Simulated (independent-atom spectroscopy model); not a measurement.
# Electron backscattering and penetration of As₂Ir

Material: As₂Ir, density 10.917 g/cm³ (from a cell in the Crystallography Open Database). Simulated by single-scattering Monte Carlo in a thick homogeneous target (6000 tracks per energy, so values carry statistical noise): Dirac partial-wave elastic cross sections of free atoms and continuous slowing down by the Joy-Luo formula, without straggling or secondary electrons. Tracks are followed down to 3 % of the beam energy or 100 eV, whichever is larger.

Input settings:

```yaml
task: "sem"
elements: ["As", "Ir"]
counts: [2, 1]
density: 10.917   # g/cm^3
beam_energy: [5, 10, 30]   # keV
tilt: 30   # deg
```

Beam tilt 30° from the normal.

| beam (keV) | backscatter coefficient | mean exit energy / beam energy | depth holding 99 % of tracks (nm) | median deposition depth (nm) | radius holding 90 % of exits (nm) |
| --- | --- | --- | --- | --- | --- |
| 5 | 0.43 | 0.74 | 110 | 29 | 55 |
| 10 | 0.45 | 0.75 | 290 | 82 | 160 |
| 30 | 0.45 | 0.77 | 1700 | 470 | 910 |

Run: 1.3 s of CPU time on 1 thread of Intel(R) Xeon(R) Processor @ 2.60GHz (shared host), peak memory 0.87 GiB.
